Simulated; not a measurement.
## BaHCl: the effect of functional

Crystal: BaHCl.

```
CELL_PARAMETERS angstrom
4.40800 0.00000 0.00000
0.00000 4.40800 0.00000
0.00000 0.00000 7.20200
ATOMIC_POSITIONS crystal
Ba 0.50000 0.00000 0.78500
Ba 0.00000 0.50000 0.21500
Cl 0.50000 0.00000 0.35000
Cl 0.00000 0.50000 0.65000
H 0.50000 0.50000 0.00000
H 0.00000 0.00000 0.00000
```

Alike in all runs:

* Program: an electronic-structure code
* Task: band structure
* Potentials or basis: all-electron LAPW, scalar-relativistic
* Basis error allowed: 0.002 eV/atom
* k mesh: 6 × 6 × 4
* Occupations: fermi-dirac, width 0.05 eV
* Spin: no spin polarisation

**Question.** One run gave: gap on the mesh 3.65 eV; pressure 0.1 GPa; largest force 0.37 eV/Å. Which functional did it use?
A. PBEsol
B. LDA
C. r2SCAN

**Answer.** C.

```tsv
functional	cutoff	gap on the mesh (eV)	pressure (GPa)	largest force (eV/Å)
PBEsol	135 eV (chosen from the basis error)	3.11	-1.6	0.28
LDA	135 eV (chosen from the basis error)	2.99	-3.1	0.21
r2SCAN	136 eV (chosen from the basis error)	3.65	0.1	0.37
```

Caveats: spin-orbit coupling is left out, which moves the levels of the heavy elements.

Wall times with 6 atoms in the input: LDA band structure, 20 s; PBEsol band structure, 22 s; r2SCAN band structure, 24 s. They ran on 4 threads of Intel Xeon at 2.5 GHz (Skylake/Cascade Lake). Each time covers all that its run computed. The hosts were shared with other jobs. The program was a development build.
